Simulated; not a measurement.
Wanted: the native input for a run.

* Task: relaxation of cell and atoms
* Functional: r2SCAN
* Potentials or basis: built-in PAW
* Cutoff: 500 eV (not typed: the program's choice for these potentials)
* k mesh: 5 × 5 × 5
* Occupations: fermi-dirac, width 0.05 eV
* Spin: no spin polarisation

Crystal: ZrO2.

```xyz
12
Lattice="5.2600 0.0000 0.0000 0.0000 5.0680 0.0000 0.0000 0.0000 5.0770" Properties=species:S:1:pos:R:3 pbc="T T T"
Zr    2.7878    3.7148    1.2692
Zr    2.4722    1.3532    3.8077
Zr    0.1578    1.3532    1.2692
Zr    5.1022    3.7148    3.8077
O     3.8345    2.3465    2.5385
O     1.4255    2.7215    0.0000
O     1.2045    2.7215    2.5385
O     4.0555    2.3465    0.0000
O     4.5289    4.7234    2.0003
O     0.7311    0.3446    4.5388
O     1.8989    0.3446    2.0003
O     3.3611    4.7234    4.5388
```

Measurements of this composition are mostly on another form, of space group No. 14.

The input as run:

input.yaml

```yaml
crystal:
  lattice:
    - [5.26, 0.0, 0.0]
    - [0.0, 5.068, 0.0]
    - [0.0, 0.0, 5.077]
  atoms:
    - { symbol: Zr, position: [0.53, 0.733, 0.25] }
    - { symbol: Zr, position: [0.47, 0.267, 0.75] }
    - { symbol: Zr, position: [0.03, 0.267, 0.25] }
    - { symbol: Zr, position: [0.97, 0.733, 0.75] }
    - { symbol: O, position: [0.729, 0.463, 0.5] }
    - { symbol: O, position: [0.271, 0.537, 0.0] }
    - { symbol: O, position: [0.229, 0.537, 0.5] }
    - { symbol: O, position: [0.771, 0.463, 0.0] }
    - { symbol: O, position: [0.861, 0.932, 0.394] }
    - { symbol: O, position: [0.139, 0.068, 0.894] }
    - { symbol: O, position: [0.361, 0.068, 0.394] }
    - { symbol: O, position: [0.639, 0.932, 0.894] }
hamiltonian:
  xc: r2scan
  pseudopotentials: { kind: paw }
kpoints:
  mp_grid: { grid: [5, 5, 5] }
scf:
  occupations: { method: fermi_dirac, width: 0.05 }
output:
  forces: true
  stress: true
  eigenvalues: true
  write_density: true
  write_potential: true
  elf: true
  volumetric_format: npy
relax:
  f_tol: 0.01
  max_steps: 40
  cell: { stress_tol: 0.05 }
```

Potentials or basis: built-in PAW.

Run with:

```bash
$ dft run input.yaml --threads 4 --pin off --max-ram 11264MiB --backend cpu --events-out ev --progress --plain --runs-dir out
```

It gave:

```yaml
Relaxed_volume: 11.39 Å³/atom
Relaxed_cell: a = 5.287 Å, b = 5.073 Å, c = 5.098 Å, α = 90.00°, β = 90.00°, γ = 90.00°
Space_group_after_relaxing_to_0.05_Å: Pca2_1 (No. 29)
Energy_gained_by_relaxing: 2.1 meV/atom
Ionic_steps: 6
Pressure_after_relaxing: 0.0 GPa
Largest_force_after_relaxing: 0.008 eV/Å
Band_gap_on_the_k_mesh: 4.41 eV, indirect (least direct gap 4.59 eV)
```

Caveat: odd divisions of the mesh miss points on the zone boundary, where band edges often lie, so the gap on the mesh can be too wide; the plane-wave basis is chosen anew once the cell has moved, so the energies of steps on either side of that aren't comparable; the PAW data sets come from PBE, with cores solved anew for the run's functional, which leaves a small shift of forces and pressure.

Run time: 110 s on 4 threads of Intel(R) Xeon(R) Processor @ 2.70GHz, on a shared host, peak memory 0.88 GiB.
